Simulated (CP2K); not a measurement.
# In3Cu under changes of volume

One of the cells (22.521 Å³/atom); the others are scaled copies at fixed shape and fractional positions:

```
In Cu
1.0
     4.48277    0.00000    0.00000
     0.00000    4.48277    0.00000
     0.00000    0.00000    4.48277
In Cu
3 1
Direct
  0.50000 0.50000 0.00000
  0.50000 0.00000 0.50000
  0.00000 0.50000 0.50000
  0.00000 0.00000 0.00000
```

The cell comes from a database or a generator and needn't be the stable form of this composition.

| Property | Result |
| --- | --- |
| Program | CP2K 2026.2 |
| Functional | LDA |
| Potentials or basis | GTH_POTENTIALS In GTH-PADE-q13, Cu GTH-PADE-q11; TZVP-MOLOPT-PBE-GTH basis |
| Density cutoff | 6123 eV |
| k mesh | 6 × 6 × 6 |
| Occupations | fermi-dirac, width 0.0259 eV |
| Spin | no spin polarisation |

| volume (Å³/atom) | energy over the lowest point (meV/atom) | pressure (GPa) |
| --- | --- | --- |
| 21.169 | 0.00 | -1.7 |
| 21.620 | 6.27 | -2.8 |
| 22.070 | 15.55 | -3.8 |
| 22.521 | 27.45 | -4.7 |
| 22.971 | ? | ? |
| 23.421 | 57.85 | -6.1 |
| 23.872 | 75.74 | -6.6 |

Problem. What does the run at 22.971 Å³/atom give?

Solution. Energy over the lowest point 41.65 meV/atom; pressure -5.4 GPa.

Worked out: A Birch-Murnaghan fit of order 3 (a polynomial in V^(-2/3)) to the other rows has its minimum at 20.62 Å³/atom, just outside them, with B0 = V·E''(V) = 67 GPa and B' = 5.3. It gives 41.66 meV/atom at 22.971 Å³/atom, against the run's 41.65, and -dE/dV = -5.4 GPa, against -5.4.

Energies are extrapolated to zero smearing.

Caveats: the basis of atomic orbitals isn't converged, which shifts pressures, moduli and gaps.

Run times: 7 timed runs behind this (LDA single point; inputs of 4 atoms) needed 76 s to 2.1 min of wall time each (median 89 s), on 3 MPI ranks of Arm Neoverse N1. Launch command: `OMP_NUM_THREADS=1 mpirun -n 3 cp2k.psmp -i in3cu_eos.inp -o in3cu_eos.out`. The hosts were shared with other jobs.
